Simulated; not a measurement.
Theory: DFT PBE, scalar-relativistic, plane waves, PAW. All cells share a 420 eV cutoff and Γ-centred k meshes spaced at most about 0.3 Å⁻¹ (2π included). No spin polarisation.

Each guess is relaxed in cell and atoms at zero pressure, on a coarse mesh first where it starts far from rest and then on a converged one. The steps can't lower the symmetry of the start, but it can rise. Energies are static (0 K, no zero-point motion).

This guess for MgO isn't its lowest structure:

Space group P4_132 (No. 213). a = 5.216 Å, b = 5.216 Å, c = 5.216 Å, α = 90.00°, β = 90.00°, γ = 90.00°
| atom | site | symmetry | x | y | z |
| --- | --- | --- | --- | --- | --- |
| Mg | 4b | .32 | 0.8750 | 0.8750 | 0.8750 |
| O | 4a | .32 | 0.3750 | 0.3750 | 0.3750 |

Problem. Where does the relaxation end?

Solution. P4_132 at 17.7 Å³/atom → P4_132 at 19.6 Å³/atom. Conventional cell: a = 5.393 Å. Around Mg lie 3 O at 1.91 Å; O has 3 Mg at 1.91 Å.

```
CELL_PARAMETERS angstrom
5.39262 0.00000 0.00000
0.00000 5.39262 0.00000
0.00000 0.00000 5.39262
ATOMIC_POSITIONS crystal
Mg 0.87500 0.87500 0.87500
Mg 0.62500 0.12500 0.37500
Mg 0.12500 0.37500 0.62500
Mg 0.37500 0.62500 0.12500
O 0.37500 0.37500 0.37500
O 0.12500 0.62500 0.87500
O 0.62500 0.87500 0.12500
O 0.87500 0.12500 0.62500
```

Problem. How far does this end lie above the lowest form of MgO relaxed in the same way, and what is that form?

Solution. It lies 0.51 eV/atom above the lowest of the 18 forms computed, a structure that the Crystallography Open Database (COD) lists, of the rock salt type. Space group Fm-3m (No. 225), cubic, a = 4.253 Å. Around Mg lie 6 O at 2.13 Å; around O lie 6 Mg at 2.13 Å. That form has 9.6 Å³/atom and a gap of 4.46 eV on its mesh; the guess's end has 1.75 eV. Counting O atoms around Mg (those within 1.25 times the shortest such distance or 1.15 times the sum of covalent radii), the guess's end has Mg 3 and the lowest form has Mg 6.

Kohn–Sham gaps at this level usually fall short of measured ones. Some candidate types were left out of the draw beforehand, so a known form may be missing.

The relaxation keeps the three-connected net and merely expands it. Both sites are fixed by symmetry, so the cell length was the only freedom, and the survival of the net is no sign that it resists distortion. Each Mg and O sits in a planar triangle of the other species, with bonds of 1.91 Å against 2.13 Å in rock salt. Fewer neighbours mean less repulsion between closed shells and so shorter contacts, but in a strongly ionic oxide this doesn't make up for the Madelung energy lost in so open a framework. This accounts for the 0.51 eV/atom penalty, and the preference for six-coordinate rock salt agrees with the known ground state of MgO. The narrower gap probably has the same origin: a weaker site potential stabilises the O 2p states less and raises the Mg 3s-derived states less. Because rock salt is both lower in energy and about twice as dense, compression would only add to its advantage. Whether the open net is even a metastable minimum would need phonons or relaxation from a symmetry-broken start.
